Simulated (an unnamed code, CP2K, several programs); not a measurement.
Energy against volume for GaGeTe (R-3m) from a database structure, at fixed shape and fractional coordinates, computed by several methods (PBE and r2SCAN, where shown, with plane waves in the unnamed code); the cell shown is that of r2SCAN+rVV10. With free coordinates or axes held, a curve is too stiff, and on another method's shape its minimum isn't the method's own volume. It is trigonal, R-3m (No. 166); a = 4.054 Å, c = 35.004 Å in the conventional setting, 27.68 Å³ an atom. Around Ga lie 1 Ge at 2.42 Å and 3 Te at 2.66 Å; around Ge lie 1 Ga at 2.42 Å and 3 Ge at 2.47 Å; around Te lie 3 Ga at 2.66 Å. (Simulation; spin polarisation is off.) Energies count from each curve's lowest point; fits are third-order Birch-Murnaghan.

```cif
data_structure
_symmetry_space_group_name_H-M 'R-3m:H'
_symmetry_Int_Tables_number 166
_cell_length_a 4.0542
_cell_length_b 4.0542
_cell_length_c 35.0043
_cell_angle_alpha 90.000
_cell_angle_beta 90.000
_cell_angle_gamma 120.000
_cell_volume 498.26
loop_
_atom_site_label
_atom_site_type_symbol
_atom_site_symmetry_multiplicity
_atom_site_Wyckoff_symbol
_atom_site_fract_x
_atom_site_fract_y
_atom_site_fract_z
_atom_site_occupancy
Ga1 Ga 6 c 0.00000 0.00000 0.25272 1
Ge1 Ge 6 c 0.00000 0.00000 0.32199 1
Te1 Te 6 c 0.00000 0.00000 0.11653 1
```

PBE/DZVP (CP2K), on the shape of the cell shown:

| V (Å³/atom) | E (meV/atom) |
| --- | --- |
| 24.359 | 176.17 |
| 26.020 | 62.73 |
| 27.681 | 0.91 |
| 29.342 | 0.00 |
| 31.003 | 7.25 |

The points scatter about the fit by more than 0.3 meV an atom, so no fit is quoted.

light PBE (260 eV and a coarse mesh), on the shape of the cell shown:

| V (Å³/atom) | E (meV/atom) |
| --- | --- |
| 25.467 | 95.24 |
| 26.574 | 45.37 |
| 27.681 | 16.57 |
| 28.788 | 0.00 |
| 29.896 | 10.27 |
| 31.003 | 14.10 |

The points scatter about the fit by more than 0.3 meV an atom, since at so low a cutoff the number of plane waves jumps with the volume, so no fit is quoted.

PBE/SZV (CP2K), on the shape of the cell shown:

| V (Å³/atom) | E (meV/atom) |
| --- | --- |
| 24.359 | 206.81 |
| 26.020 | 75.78 |
| 27.681 | 5.01 |
| 29.342 | 0.00 |
| 31.003 | 9.51 |

The points scatter about the fit by more than 0.3 meV an atom, so no fit is quoted.

Wall times with 6 atoms in the input, where recorded: PBE single point in the unnamed code (6 runs), 1.4 to 2.1 s each. They ran on 2 threads of Arm Neoverse V2. The times give a sense of scale. The hosts were shared with other jobs. The unnamed code was a development build.
